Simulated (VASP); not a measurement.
# C (Fd-3m) in VASP: notebook, part 2 of 2

VASP 6.6.1. The steps go on from the part before.

## (3) Band structure, LDA

This run uses another cell than the first one, of 5.32 Å³/atom, 0.942 times its volume.

POSCAR

```
C                                       
1.0
   -0.0000000000      1.7453946304      1.7453946304
    1.7453946304     -0.0000000000      1.7453946304
    1.7453946304      1.7453946304      0.0000000000
  C             
     2
Direct
     0.7500000000000000    0.7500000000000000    0.7500000000000000
     0.5000000000000000    0.5000000000000000    0.5000000000000000
```

INCAR.step1

```
SYSTEM = C
PREC = Accurate ; ENCUT = 300
EDIFF = 1E-6 ; ISMEAR = 0
SIGMA = 0.02 ; LREAL = .False.
LASPH = .True. ; NELM = 80
ALGO = Normal ; ISIF = 2
LWAVE = .False. ; LCHARG = .True.
```

KPOINTS.step1

```
Automatic mesh
0
Gamma
  6 6 6
  0 0 0
```

INCAR.step2

```
SYSTEM = C
PREC = Accurate ; ENCUT = 300
EDIFF = 1E-6 ; ISMEAR = 0
SIGMA = 0.05 ; LREAL = .False.
LASPH = .True. ; NELM = 80
ALGO = Normal ; ISIF = 2
LWAVE = .False. ; LCHARG = .False.
ICHARG = 11
```

KPOINTS.step2

```
path GXWKGLUWLK,UX
20
line-mode
reciprocal
 0.0000000000  0.0000000000  0.0000000000  G
 0.5000000000  0.0000000000  0.5000000000  X

 0.5000000000  0.0000000000  0.5000000000  X
 0.5000000000  0.2500000000  0.7500000000  W

 0.5000000000  0.2500000000  0.7500000000  W
 0.3750000000  0.3750000000  0.7500000000  K

 0.3750000000  0.3750000000  0.7500000000  K
 0.0000000000  0.0000000000  0.0000000000  G

 0.0000000000  0.0000000000  0.0000000000  G
 0.5000000000  0.5000000000  0.5000000000  L

 0.5000000000  0.5000000000  0.5000000000  L
 0.6250000000  0.2500000000  0.6250000000  U

 0.6250000000  0.2500000000  0.6250000000  U
 0.5000000000  0.2500000000  0.7500000000  W

 0.5000000000  0.2500000000  0.7500000000  W
 0.5000000000  0.5000000000  0.5000000000  L

 0.5000000000  0.5000000000  0.5000000000  L
 0.3750000000  0.3750000000  0.7500000000  K

 0.6250000000  0.2500000000  0.6250000000  U
 0.5000000000  0.0000000000  0.5000000000  X
```

Potentials or basis: VASP PAW LDA potentials, release 64 (C).

Launch:

```bash
$ cat potpaw_LDA.64/C/POTCAR > POTCAR
$ cp INCAR.step1 INCAR
$ cp KPOINTS.step1 KPOINTS
$ mpirun -np 1 vasp_std > vasp.out
$ cp INCAR.step2 INCAR
$ cp KPOINTS.step2 KPOINTS
$ mpirun -np 1 vasp_std > vasp.out
```

Run time: 6.4 s. Hardware: 1 thread of AMD EPYC 7R43 (Zen 3), shared host; peak memory 0.07 GiB.

The run converged, but a check on its numbers failed (symmetry, net force, bounds or a known fault of this set-up), so they aren't taken as properties of the crystal.

Caveat: the k mesh is coarse (spacing up to 0.52 Å⁻¹), so the values aren't converged; the cutoff lies under the usual one of these potentials, so the numbers hold a large basis-set error; the log is that of the step along the path at fixed density, whose energy, stress, charges and moments have no meaning.

## (4) Band structure, PBE

This run uses another cell than the first one, of 5.70 Å³/atom, 1.009 times its volume.

INCAR

```
ALGO     = Normal         # electronic algorithm
EDIFF    = 1E-6           # SCF threshold, eV
ENCUT    = 520            # plane-wave cutoff, eV
GGA      = PE             # functional
ISIF     = 2              # what is computed and relaxed
ISMEAR   = 0              # smearing method
LASPH    = True           # aspherical terms in the spheres
LCHARG   = False          # write CHGCAR
LREAL    = False          # projectors in reciprocal space
LWAVE    = False          # write WAVECAR
NBANDS   = 11             # bands
NELM     = 60             # most SCF steps
PREC     = Accurate       # precision mode
SIGMA    = 0.02           # smearing width, eV
```

KPOINTS

```
k-points
0
Gamma
  12 12 12
```

POSCAR

```
C                                       
1.0
    0.0000000000      1.7858031310      1.7858031310
    1.7858031310      0.0000000000      1.7858031310
    1.7858031310      1.7858031310     -0.0000000000
  C             
     2
Direct
     0.7500000000000000    0.7500000000000000    0.7500000000000000
     0.5000000000000000    0.5000000000000000    0.5000000000000000
```

KPOINTS_OPT

```
path GXWKGLUWLK,UX
10
line-mode
reciprocal
 0.0000000000  0.0000000000  0.0000000000  G
 0.5000000000  0.0000000000  0.5000000000  X

 0.5000000000  0.0000000000  0.5000000000  X
 0.5000000000  0.2500000000  0.7500000000  W

 0.5000000000  0.2500000000  0.7500000000  W
 0.3750000000  0.3750000000  0.7500000000  K

 0.3750000000  0.3750000000  0.7500000000  K
 0.0000000000  0.0000000000  0.0000000000  G

 0.0000000000  0.0000000000  0.0000000000  G
 0.5000000000  0.5000000000  0.5000000000  L

 0.5000000000  0.5000000000  0.5000000000  L
 0.6250000000  0.2500000000  0.6250000000  U

 0.6250000000  0.2500000000  0.6250000000  U
 0.5000000000  0.2500000000  0.7500000000  W

 0.5000000000  0.2500000000  0.7500000000  W
 0.5000000000  0.5000000000  0.5000000000  L

 0.5000000000  0.5000000000  0.5000000000  L
 0.3750000000  0.3750000000  0.7500000000  K

 0.6250000000  0.2500000000  0.6250000000  U
 0.5000000000  0.0000000000  0.5000000000  X
```

Potentials or basis: VASP PAW PBE potentials, release 64 (C).

Launch:

```bash
$ cat potpaw_PBE.64/C/POTCAR > POTCAR
$ mpirun -np 1 vasp_std > vasp.out
```

Wall time 18 s (1 thread of AMD EPYC 7R43 (Zen 3), shared host); peak memory 0.09 GiB.

It converged, with:

```
Free energy             : -18.1858 eV
Pressure                : 0.7 GPa
Band gap on the k mesh  : 4.14 eV, indirect (least direct gap 5.58 eV)
Band gap along the path : 4.14 eV, indirect (least direct gap 5.58 eV)
```

Levels at the corners of the path, in eV from the valence-band top:
```
point  band 1  band 2  band 3  band 4  band 5  band 6  band 7  band 8  band 9
    Γ  -21.42    0.00    0.00    0.00    5.58    5.58    5.58   13.24   19.24
    X  -12.73  -12.73   -6.27   -6.27    4.75    4.75   16.75   16.75   23.16
    X  -12.73  -12.73   -6.27   -6.27    4.75    4.75   16.75   16.75   23.16
    W  -11.95  -11.95   -8.29   -8.29   10.60   10.60   12.27   12.27   21.27
    W  -11.95  -11.95   -8.29   -8.29   10.60   10.60   12.27   12.27   21.27
    K  -12.95  -11.70   -9.28   -5.34    5.67   10.72   14.32   15.57   18.64
    K  -12.95  -11.70   -9.28   -5.34    5.67   10.72   14.32   15.57   18.64
    Γ  -21.42    0.00    0.00    0.00    5.58    5.58    5.58   13.24   19.24
    Γ  -21.42    0.00    0.00    0.00    5.58    5.58    5.58   13.24   19.24
    L  -15.67  -13.33   -2.79   -2.79    8.44    8.44    8.79   15.66   21.84
    L  -15.67  -13.33   -2.79   -2.79    8.44    8.44    8.79   15.66   21.84
    U  -12.95  -11.70   -9.28   -5.34    5.67   10.72   14.32   15.57   18.64
    U  -12.95  -11.70   -9.28   -5.34    5.67   10.72   14.32   15.57   18.64
    W  -11.95  -11.95   -8.29   -8.29   10.60   10.60   12.27   12.27   21.27
    W  -11.95  -11.95   -8.29   -8.29   10.60   10.60   12.27   12.27   21.27
    L  -15.67  -13.33   -2.79   -2.79    8.44    8.44    8.79   15.66   21.84
    L  -15.67  -13.33   -2.79   -2.79    8.44    8.44    8.79   15.66   21.84
    K  -12.95  -11.70   -9.28   -5.34    5.67   10.72   14.32   15.57   18.64
    U  -12.95  -11.70   -9.28   -5.34    5.67   10.72   14.32   15.57   18.64
    X  -12.73  -12.73   -6.27   -6.27    4.75    4.75   16.75   16.75   23.16
```

## (5) Band structure, PBEsol

This run uses another cell than the first one, of 4.77 Å³/atom, 0.845 times its volume.

INCAR

```
SYSTEM = C
PREC     = Accurate       ! precision mode
ENCUT    = 200            ! plane-wave cutoff, eV
EDIFF    = 1E-7           ! SCF threshold, eV
ISMEAR   = 0              ! smearing method
SIGMA    = 0.02           ! smearing width, eV
LREAL    = .False.        ! projectors in reciprocal space
LASPH    = .True.         ! aspherical terms in the spheres
NELM     = 100            ! most SCF steps
ALGO     = Normal         ! electronic algorithm
ISIF     = 2              ! what is computed and relaxed
LWAVE    = .False.        ! write WAVECAR
LCHARG   = .False.        ! write CHGCAR
GGA      = PS             ! functional
NBANDS   = 11             ! bands
```

KPOINTS

```
regular mesh
0
Gamma
  12 12 12
  0 0 0
```

POSCAR

```
C                                       
1.0
   -0.0000000000      1.6836884848      1.6836884848
    1.6836884848      0.0000000000      1.6836884848
    1.6836884848      1.6836884848     -0.0000000000
  C             
     2
Direct
     0.7500000000000000    0.7500000000000000    0.7500000000000000
     0.5000000000000000    0.5000000000000000    0.5000000000000000
```

KPOINTS_OPT is that of step 4.

Launch:

```bash
$ cat potpaw_PBE.64/C/POTCAR > POTCAR
$ mpirun -np 1 vasp_std > vasp.out
```

Run time: 3.8 s. Hardware: 1 thread of AMD EPYC 7R13 (Zen 3), shared host; peak memory 0.07 GiB.

The run converged, but a check on its numbers failed (symmetry, net force, bounds or a known fault of this set-up), so they aren't taken as properties of the crystal.

Caveat: the cutoff lies under the usual one of these potentials, so the numbers hold a large basis-set error; the pressure on the cell as given is tens of GPa; the PAW data sets were made with another functional, which shifts forces and pressure a little.

## (6) Band structure, PBEsol

This run uses another cell than the first one, of 5.63 Å³/atom, 0.997 times its volume.

POSCAR

```
C                                       
1.0
    0.0000000000      1.7789560169      1.7789560169
    1.7789560169     -0.0000000000      1.7789560169
    1.7789560169      1.7789560169      0.0000000000
  C             
     2
Direct
     0.7500000000000000    0.7500000000000000    0.7500000000000000
     0.5000000000000000    0.5000000000000000    0.5000000000000000
```

INCAR.step1

```
ALGO     = Normal         # electronic algorithm
EDIFF    = 1E-6           # SCF threshold, eV
ENCUT    = 520            # plane-wave cutoff, eV
GGA      = PS             # functional
ISIF     = 2              # what is computed and relaxed
ISMEAR   = 0              # smearing method
LASPH    = T              # aspherical terms in the spheres
LCHARG   = T              # write CHGCAR
LREAL    = F              # projectors in reciprocal space
LWAVE    = F              # write WAVECAR
NELM     = 80             # most SCF steps
PREC     = Accurate       # precision mode
SIGMA    = 0.02           # smearing width, eV
```

KPOINTS.step1

```
k-points
0
Gamma
  4 4 4
```

INCAR.step2

```
ALGO     = Normal         # electronic algorithm
EDIFF    = 1E-6           # SCF threshold, eV
ENCUT    = 520            # plane-wave cutoff, eV
GGA      = PS             # functional
ICHARG   = 11             # starting density
ISIF     = 2              # what is computed and relaxed
ISMEAR   = 0              # smearing method
LASPH    = T              # aspherical terms in the spheres
LCHARG   = F              # write CHGCAR
LREAL    = F              # projectors in reciprocal space
LWAVE    = F              # write WAVECAR
NELM     = 80             # most SCF steps
PREC     = Accurate       # precision mode
SIGMA    = 0.05           # smearing width, eV
```

Changes to KPOINTS.step2 since step 3:

```diff
@@ -1,3 +1,3 @@
 path GXWKGLUWLK,UX
-20
+10
 line-mode
```

Potentials or basis: VASP PAW PBE potentials, release 64 (C).

Launch:

```bash
$ cat potpaw_PBE.64/C/POTCAR > POTCAR
$ cp INCAR.step1 INCAR
$ cp KPOINTS.step1 KPOINTS
$ mpirun -np 1 vasp_std > vasp.out
$ cp INCAR.step2 INCAR
$ cp KPOINTS.step2 KPOINTS
$ mpirun -np 1 vasp_std > vasp.out
```

It took 7.7 s on 1 thread of Intel Xeon Platinum 8488C (Sapphire Rapids), shared host; peak memory 0.11 GiB.

The run converged. Its results:

```yaml
Band_gap_along_the_path: 4.02 eV, indirect (least direct gap 5.55 eV)
```

Levels at the corners of the path, in eV from the valence-band top:
```
point  band 1  band 2  band 3  band 4  band 5  band 6  band 7  band 8
    Γ  -21.64    0.00    0.00    0.00    5.55    5.55    5.55   13.54
    X  -12.84  -12.84   -6.39   -6.39    4.60    4.60   16.90   16.90
    X  -12.84  -12.84   -6.39   -6.39    4.60    4.60   16.90   16.90
    W  -12.00  -12.00   -8.49   -8.49   10.48   10.48   12.40   12.40
    W  -12.00  -12.00   -8.49   -8.49   10.48   10.48   12.40   12.40
    K  -13.01  -11.80   -9.51   -5.44    5.53   10.68   14.42   15.72
    K  -13.01  -11.80   -9.51   -5.44    5.53   10.68   14.42   15.72
    Γ  -21.64    0.00    0.00    0.00    5.55    5.55    5.55   13.54
    Γ  -21.64    0.00    0.00    0.00    5.55    5.55    5.55   13.54
    L  -15.76  -13.56   -2.83   -2.83    8.40    8.40    8.93   15.54
    L  -15.76  -13.56   -2.83   -2.83    8.40    8.40    8.93   15.54
    U  -13.01  -11.80   -9.51   -5.44    5.53   10.68   14.42   15.72
    U  -13.01  -11.80   -9.51   -5.44    5.53   10.68   14.42   15.72
    W  -12.00  -12.00   -8.49   -8.49   10.48   10.48   12.40   12.40
    W  -12.00  -12.00   -8.49   -8.49   10.48   10.48   12.40   12.40
    L  -15.76  -13.56   -2.83   -2.83    8.40    8.40    8.93   15.54
    L  -15.76  -13.56   -2.83   -2.83    8.40    8.40    8.93   15.54
    K  -13.01  -11.80   -9.51   -5.44    5.53   10.68   14.42   15.72
    U  -13.01  -11.80   -9.51   -5.44    5.53   10.68   14.42   15.72
    X  -12.84  -12.84   -6.39   -6.39    4.60    4.60   16.90   16.90
```

Caveat: the k mesh is coarse (spacing up to 0.76 Å⁻¹), so the values aren't converged; the log is that of the step along the path at fixed density, whose energy, stress, charges and moments have no meaning; the PAW data sets were made with another functional, which shifts forces and pressure a little.

## (7) Summary

| level | cell | k mesh | mesh quality | gap on the mesh (eV) | pressure (GPa) |
| --- | --- | --- | --- | --- | --- |
| r2SCAN | Fd-3m, 5.65 Å³/atom | 12 × 12 × 12 | not flagged | 4.35 | 0.9 |
| PBE | Fd-3m, 5.7 Å³/atom | 12 × 12 × 12 | not flagged | 4.14 | 0.7 |
| PBEsol | Fd-3m, 5.63 Å³/atom | 4 × 4 × 4 | coarse | - | - |

Alike in all rows: task band structure; potentials or basis VASP PAW PBE potentials, release 64 (C); no spin polarisation; cutoff (eV) 520; smearing gaussian 0.02 eV.

Caveats: some runs use coarse meshes; the PAW data sets were made with another functional, which shifts forces and pressure a little (some runs).

Total energies depend on the potentials used, so only differences within one code and one set of settings carry meaning.
